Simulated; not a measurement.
## AlZn₂SbH₁₂O₁₂, one structure, two calculations

Cell: a computed structure from the Materials Project (it need not be an observed phase).

Space group P-3 (No. 147); a = 5.4550, c = 9.9013 Å, γ = 120.00°.

| site | Wyckoff | site symmetry | x | y | z |
| --- | --- | --- | --- | --- | --- |
| Al | 1a | -3.. | 0.0000 | 0.0000 | 0.0000 |
| Zn | 2d | 3.. | 0.6667 | 0.3333 | 0.9940 |
| Sb | 1b | -3.. | 0.0000 | 0.0000 | 0.5000 |
| H5 | 6g | 1 | 0.5412 | 0.8711 | 0.6114 |
| H11 | 6g | 1 | 0.6916 | 0.7147 | 0.8003 |
| O17 | 6g | 1 | 0.6954 | 0.6976 | 0.8991 |
| O23 | 6g | 1 | 0.6599 | 0.7807 | 0.6189 |

One atom of each set is listed.

First run. Method: Kohn–Sham DFT, PBE, plane waves and PAW, scalar-relativistic, 420 eV cutoff, Γ-centred 5×5×2 k-points, Fermi–Dirac smearing 0.02 eV.

```tsv
site	V_zz (10²¹ V/m²)	η
Al	0.30	0.00
Zn	2.89	0.00
Sb	0.21	0.00
H5	3.19	0.12
H11	3.53	0.02
O17	9.48	0.22
O23	-11.17	0.73
```

Second run. The same atoms and settings, except that the functional is r2SCAN and the cutoff is 500 eV.

Task: What does the second run give?

Result: 

| site | V_zz | η | change of V_zz |
| --- | --- | --- | --- |
| Al | 0.33 | 0.00 | +0.03 |
| Zn | 2.89 | 0.00 | 0.00 |
| Sb | 0.14 | 0.00 | -0.07 |
| H5 | 3.10 | 0.12 | -0.09 |
| H11 | 3.44 | 0.03 | -0.09 |
| O17 | 9.82 | 0.22 | +0.34 |
| O23 | -11.35 | 0.75 | -0.18 |

The largest change of V_zz is on O17, from 9.48 to 9.82. In per cent, |V_zz| changes by 0 on Zn, -3 to -2 on H, +2 to +3 on O (all sites that start above 0.5).

Without spin–orbit coupling (the program notes it for Sb) the gradients can shift by some per cent, and by up to a factor of two, as the program warns.
For the first run: With these PAW files V_zz is typically within 2 to 3 % of all-electron values, but misses above 10 % occur on Sb.
For the second run: At this cell the principal stresses reach 5 GPa in size with r2SCAN, which can matter for small gradients. The largest force is 0.6 eV/Å, so the atoms aren't at the calculated equilibrium and relaxing them would move these values. With these PAW files V_zz is typically within 2 to 3 % of all-electron values, but misses above 10 % occur on Al, Sb, Zn.

Of two timed runs behind this (inputs of 28 atoms), the shorter needed 37 s of wall time and the longer 76 s, on one thread of Intel Xeon Platinum 8259CL (Skylake/Cascade Lake). Launch command: `dft run input.yaml --threads 1 --pin off --max-ram 2560MiB --backend cpu --events-out ev --progress --plain --runs-dir out`. The hosts were shared, and the program was a development build.
